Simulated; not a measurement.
Geometry optimisation: input, command and trajectory.

```yaml
crystal:
  lattice:
    - [2.719217543, 1.5699409804, 4.8448758098]
    - [-2.719217543, 1.5699409804, 4.8448758098]
    - [0.0, -3.1398819609, 4.8448758098]
  atoms:
    - { symbol: Zn, position: [0.2825844109, 0.2825844109, 0.2825844109] }
    - { symbol: Zn, position: [0.7825844109, 0.7825844109, 0.7825844109] }
    - { symbol: Sn, position: [0.0013867776, 0.0013867776, 0.0013867776] }
    - { symbol: Sn, position: [0.5013867776, 0.5013867776, 0.5013867776] }
    - { symbol: O, position: [0.8924259585, 0.2150439327, 0.6071579202] }
    - { symbol: O, position: [0.6071579202, 0.8924259585, 0.2150439327] }
    - { symbol: O, position: [0.2150439327, 0.6071579202, 0.8924259585] }
    - { symbol: O, position: [0.1071579202, 0.7150439327, 0.3924259585] }
    - { symbol: O, position: [0.7150439327, 0.3924259585, 0.1071579202] }
    - { symbol: O, position: [0.3924259585, 0.1071579202, 0.7150439327] }
basis:
  ecutwfc: 420
kpoints:
  mp_grid: { grid: [6, 6, 6] }
hamiltonian:
  xc: pbe
scf:
  occupations: { method: gaussian, width: 0.02 }
output:
  forces: true
  stress: true
  eigenvalues: true
  write_density: true
  write_potential: true
  elf: true
  volumetric_format: npy
relax:
  adjacent_minimum: "off"
  f_tol: 0.01
  max_steps: 30
  cell: { stress_tol: 0.1, fix: [volume] }
```

```bash
dft run input.yaml --threads 2 --pin off --max-ram 5120MiB --backend cpu --events-out ev --progress --plain --runs-dir out
```

All numbers below come from an electronic-structure code, DFT PBE, scalar-relativistic, plane waves, PAW.

The volume is held at 1.06 times that of the relaxed cell.

Of 7 frames 6 are shown, positions in Å and forces in eV/Å; the SCF threshold varies from step to step. Steps run on the plane waves of an earlier cell, with a Pulay correction in the pressure. The basis is chosen afresh for the last frame, the zero of the energies, and at times for earlier ones too; energy and pressure step there, also at an unchanged geometry.

```xyz
10
Lattice="2.7192 1.5699 4.8449 -2.7192 1.5699 4.8449 0.0000 -3.1399 4.8449" Properties=species:S:1:pos:R:3:forces:R:3 pbc="T T T" step=1 free_energy_over_end_meV_per_atom=0.19 pressure_GPa=-8.48
Zn    0.0000    0.0000    4.1073    0.0000    0.0000   -0.0177
Zn    0.0000    0.0000   11.3746    0.0000    0.0000   -0.0177
Sn    0.0000    0.0000    0.0202    0.0000    0.0000   -0.0332
Sn    0.0000    0.0000    7.2875    0.0000    0.0000   -0.0332
O     1.8419   -0.1677    8.3072   -0.0116   -0.0129    0.0170
O    -0.7757    1.6790    8.3072    0.0170   -0.0035    0.0170
O    -1.0662   -1.5113    8.3072   -0.0054    0.0165    0.0170
O    -1.6530    0.0586    5.8847    0.0054    0.0165    0.0170
O     0.8773    1.4022    5.8847    0.0116   -0.0129    0.0170
O     0.7757   -1.4608    5.8847   -0.0170   -0.0035    0.0170
10
Lattice="2.7122 1.5659 4.8700 -2.7122 1.5659 4.8700 0.0000 -3.1318 4.8700" Properties=species:S:1:pos:R:3:forces:R:3 pbc="T T T" step=2 free_energy_over_end_meV_per_atom=0.14 pressure_GPa=-8.35
Zn    0.0000    0.0000    4.1294    0.0000    0.0000   -0.0134
Zn    0.0000    0.0000   11.4345    0.0000    0.0000   -0.0134
Sn    0.0000    0.0000    0.0174    0.0000    0.0000   -0.0294
Sn    0.0000    0.0000    7.3225    0.0000    0.0000   -0.0294
O     1.8354   -0.1703    8.3509   -0.0031    0.0183    0.0143
O    -0.7703    1.6747    8.3509   -0.0143   -0.0119    0.0143
O    -1.0652   -1.5044    8.3509    0.0174   -0.0064    0.0143
O    -1.6470    0.0615    5.9159   -0.0174   -0.0064    0.0143
O     0.8767    1.3956    5.9159    0.0031    0.0183    0.0143
O     0.7703   -1.4571    5.9159    0.0143   -0.0119    0.0143
10
Lattice="2.7151 1.5676 4.8596 -2.7151 1.5676 4.8596 0.0000 -3.1351 4.8596" Properties=species:S:1:pos:R:3:forces:R:3 pbc="T T T" step=3 free_energy_over_end_meV_per_atom=0.07 pressure_GPa=-8.39
Zn    0.0000    0.0000    4.1199    0.0000    0.0000   -0.0180
Zn    0.0000    0.0000   11.4094    0.0000    0.0000   -0.0180
Sn    0.0000    0.0000    0.0175    0.0000    0.0000   -0.0245
Sn    0.0000    0.0000    7.3069    0.0000    0.0000   -0.0245
O     1.8372   -0.1689    8.3333   -0.0007    0.0034    0.0143
O    -0.7723    1.6755    8.3333   -0.0026   -0.0023    0.0143
O    -1.0649   -1.5066    8.3333    0.0033   -0.0011    0.0143
O    -1.6502    0.0609    5.9035   -0.0033   -0.0011    0.0143
O     0.8779    1.3987    5.9035    0.0007    0.0034    0.0143
O     0.7723   -1.4596    5.9035    0.0026   -0.0023    0.0143
10
Lattice="2.7148 1.5674 4.8605 -2.7148 1.5674 4.8605 0.0000 -3.1348 4.8605" Properties=species:S:1:pos:R:3:forces:R:3 pbc="T T T" step=4 free_energy_over_end_meV_per_atom=0.04 pressure_GPa=-8.33
Zn    0.0000    0.0000    4.1091    0.0000    0.0000   -0.0100
Zn    0.0000    0.0000   11.3999    0.0000    0.0000   -0.0100
Sn    0.0000    0.0000    0.0120    0.0000    0.0000    0.0445
Sn    0.0000    0.0000    7.3027    0.0000    0.0000    0.0445
O     1.8362   -0.1669    8.3405   -0.0285    0.0015   -0.0115
O    -0.7736    1.6736    8.3405    0.0129   -0.0254   -0.0115
O    -1.0626   -1.5068    8.3405    0.0155    0.0239   -0.0115
O    -1.6522    0.0607    5.9103   -0.0155    0.0239   -0.0115
O     0.8786    1.4005    5.9103    0.0285    0.0015   -0.0115
O     0.7736   -1.4612    5.9103   -0.0129   -0.0254   -0.0115
10
Lattice="2.7151 1.5675 4.8597 -2.7151 1.5675 4.8597 0.0000 -3.1351 4.8597" Properties=species:S:1:pos:R:3:forces:R:3 pbc="T T T" step=5 free_energy_over_end_meV_per_atom=0.01 pressure_GPa=-8.32
Zn    0.0000    0.0000    4.1061    0.0000    0.0000   -0.0090
Zn    0.0000    0.0000   11.3957    0.0000    0.0000   -0.0090
Sn    0.0000    0.0000    0.0132    0.0000    0.0000    0.0119
Sn    0.0000    0.0000    7.3028    0.0000    0.0000    0.0119
O     1.8339   -0.1667    8.3396   -0.0007   -0.0036   -0.0009
O    -0.7725    1.6716    8.3396    0.0035    0.0012   -0.0009
O    -1.0613   -1.5048    8.3396   -0.0028    0.0024   -0.0009
O    -1.6537    0.0627    5.9097    0.0028    0.0024   -0.0009
O     0.8812    1.4008    5.9097    0.0007   -0.0036   -0.0009
O     0.7725   -1.4635    5.9097   -0.0035    0.0012   -0.0009
10
Lattice="2.7153 1.5677 4.8590 -2.7153 1.5677 4.8590 0.0000 -3.1353 4.8590" Properties=species:S:1:pos:R:3:forces:R:3 pbc="T T T" step=7 free_energy_over_end_meV_per_atom=0.00 pressure_GPa=-8.31
Zn    0.0000    0.0000    4.1007    0.0000    0.0000    0.0001
Zn    0.0000    0.0000   11.3892    0.0000    0.0000    0.0001
Sn    0.0000    0.0000    0.0145    0.0000    0.0000   -0.0006
Sn    0.0000    0.0000    7.3030    0.0000    0.0000   -0.0006
O     1.8336   -0.1671    8.3394   -0.0005    0.0007    0.0001
O    -0.7721    1.6715    8.3394   -0.0003   -0.0008    0.0001
O    -1.0615   -1.5044    8.3394    0.0009    0.0001    0.0001
O    -1.6537    0.0632    5.9099   -0.0009    0.0001    0.0001
O     0.8816    1.4006    5.9099    0.0005    0.0007    0.0001
O     0.7721   -1.4638    5.9099    0.0003   -0.0008    0.0001
```

Time: 69 s on 2 threads of Intel(R) Xeon(R) Platinum 8375C CPU @ 2.90GHz (Ice Lake) (shared host), peak memory 0.57 GiB.